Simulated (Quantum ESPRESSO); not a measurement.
YbAl3, 4 atoms in the cell. It takes space group Pm-3m (No. 221, cubic). The conventional cell has a = 4.292 Å, b = 4.292 Å, c = 4.292 Å, α = 90.00°, β = 90.00°, γ = 90.00°. Around Yb (site symmetry m-3m) lie 12 Al at 3.03 Å. Al (site symmetry 4/mmm) is surrounded by 4 Yb at 3.03 Å and 8 Al at 3.03 Å. The cell comes from a database or a generator and needn't be the stable form of this composition.

```yaml
Program: Quantum ESPRESSO 7.5
Task: single point
Functional: PBEsol
Potentials_or_basis: SSSP 1.3 efficiency PBE
Cutoff: 748 eV
Density_cutoff: 5987 eV
k_mesh: 6 × 6 × 6
Occupations: fermi-dirac, width 0.05 eV
Spin: collinear spin, ferromagnetic start
Starting_moments: "[1.0, 0.0, 0.0, 0.0] μB"
Mixing_beta: 0.3
Most_SCF_iterations: 120
SCF_threshold: 8e-10 Ry
```

Potentials or basis: SSSP 1.3 efficiency PBE.

Run with:

```bash
$ OMP_NUM_THREADS=1 mpirun -n 2 pw.x -nk 2 -in pw.in > pw.out
$ OMP_NUM_THREADS=1 mpirun -n 1 pp.x -in pp_density.in > pp_density.out
$ OMP_NUM_THREADS=1 mpirun -n 1 pp.x -in pp_potential.in > pp_potential.out
$ OMP_NUM_THREADS=1 mpirun -n 1 pp.x -in pp_spin.in > pp_spin.out
```

Hardware: 2 MPI ranks on Arm Neoverse V2, with other jobs on the host.

Question: Estimate the wall time of this run.

Answer: It took 110 s on 2 MPI ranks on Arm Neoverse V2, with other jobs on the host, peak memory 1 GiB a rank. Counts: scf iterations 17, k pools 2, bands 27, k points 20, g dense 83119.
